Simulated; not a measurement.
# Migration of Li in InP

The calculation used DFT PBE, scalar-relativistic, plane waves, PAW. Run with 420 eV cutoff, 3×3×3 k-mesh, Gaussian smearing of 0.02 eV, no spin polarisation.

Host crystal, relaxed:

```yaml
crystal:
  lattice:
    - [0.00000, 2.97989, 2.97989]
    - [2.97989, 0.00000, 2.97989]
    - [2.97989, 2.97989, 0.00000]
  atoms:
    - { symbol: In, position: [0.00000, 0.00000, 0.00000] }
    - { symbol: P, position: [0.25000, 0.25000, 0.25000] }
```

In a supercell of 16 host sites, interstitial Li hops to an equivalent place, moving 4.20 Å between the relaxed ends. Climbing-image nudged elastic band at fixed cell with images 0 (start) to 6 (end), the path measured over all atoms, converged to 0.05 eV/Å; the order of the saddle wasn't checked, and the small cell leaves errors of about a tenth of an eV.

Supercell rows in host cell vectors: 0 -2 2; 0 -2 0; 2 -2 0. Li was set at (0.500, 0.500, 0.500) of the host cell.

At the relaxed start Li has 1 P at 2.55 Å, 3 P at 2.56 Å, 1 In at 3.03 Å, 5 In at 3.04 Å.

A cell with an odd number of electrons and no spin polarisation is a metal by construction and may be lower with spin.

Problem. How high is the barrier, and where does the atom pass?

Solution. 0.59 eV at image 2, where Li has 3 P at 2.60 Å, 3 In at 2.63 Å, 1 In at 3.04 Å.

Cost: 1 run of about 63 core-minutes, on Intel Xeon Platinum 8488C (Sapphire Rapids) (shared hosts).